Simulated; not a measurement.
Theory: DFT PBE, scalar-relativistic, plane waves, PAW. Cutoff 420 eV, Γ-centred meshes of about 0.25 Å⁻¹ or finer for metals and 0.3 Å⁻¹ for insulators (2π included), Gaussian smearing. No spin polarisation. Cell and atoms relax within the symmetry of the start, first on a coarse mesh.

One candidate of a structure search for GePt was built on the sites of a database cell of SmSe (Fm-3m), with a guessed size:

```
CELL_PARAMETERS angstrom
0.00000 2.66266 2.66266
2.66266 0.00000 2.66266
2.66266 2.66266 0.00000
ATOMIC_POSITIONS crystal
Ge 0.00000 0.00000 0.00000
Pt 0.50000 0.50000 0.50000
```

Question: Where does the relaxation end?

Answer: It goes from Fm-3m at 18.9 Å³/atom to Fm-3m at 17.7 Å³/atom, and is of the rock salt type. Conventional cell: a = 5.212 Å. Ge has 6 Pt at 2.61 Å; around Pt lie 6 Ge at 2.61 Å.

```cif
data_structure
_symmetry_space_group_name_H-M 'P 1'
_symmetry_Int_Tables_number 1
_cell_length_a 3.6856
_cell_length_b 3.6856
_cell_length_c 3.6856
_cell_angle_alpha 60.000
_cell_angle_beta 60.000
_cell_angle_gamma 60.000
_cell_volume 35.40
loop_
_atom_site_label
_atom_site_type_symbol
_atom_site_fract_x
_atom_site_fract_y
_atom_site_fract_z
_atom_site_occupancy
Ge1 Ge 0.00000 0.00000 0.00000 1
Pt1 Pt 0.50000 0.50000 0.50000 1
```

Question: Compare it with the best structure found for GePt at this level.

Answer: It lies 265 meV/atom above the lowest cell, into which a cell as deposited in COD also relaxes. That cell is of the MnP type. Space group Pnma (No. 62), orthorhombic, a = 5.818 Å, b = 3.752 Å, c = 6.185 Å. Ge has 6 Pt at 2.51–2.70 Å and 2 Ge at 3.07 Å; around Pt lie 6 Ge at 2.51–2.70 Å and 4 Pt at 2.99–3.03 Å. Counting Ge atoms around Pt (those within 1.25 times the shortest such distance or 1.15 times the sum of covalent radii), the guess's end and the lowest cell both have Pt 6. The lowest cell has 16.9 Å³/atom and no gap on its mesh; the guess's end has none either.

These runs have no spin–orbit coupling, which can matter for Pt. The guess's end is held by its symmetry and can be a saddle point. Forms with larger cells weren't tried and may lie lower. Some candidate types were left out of the draw beforehand, so a known form may be missing.

Time and hardware: 4 of the runs behind this (PBE cell relaxation; inputs of 2 to 8 atoms) needed 1.7 to 74 s of wall time each, on one thread of AMD EPYC 9R45 (Zen 5). Launch command: `dft run input.yaml --threads 1 --pin off --max-ram 2560MiB --backend cpu --events-out ev --progress --plain --runs-dir out`. The hosts were shared, and the program was a development build.
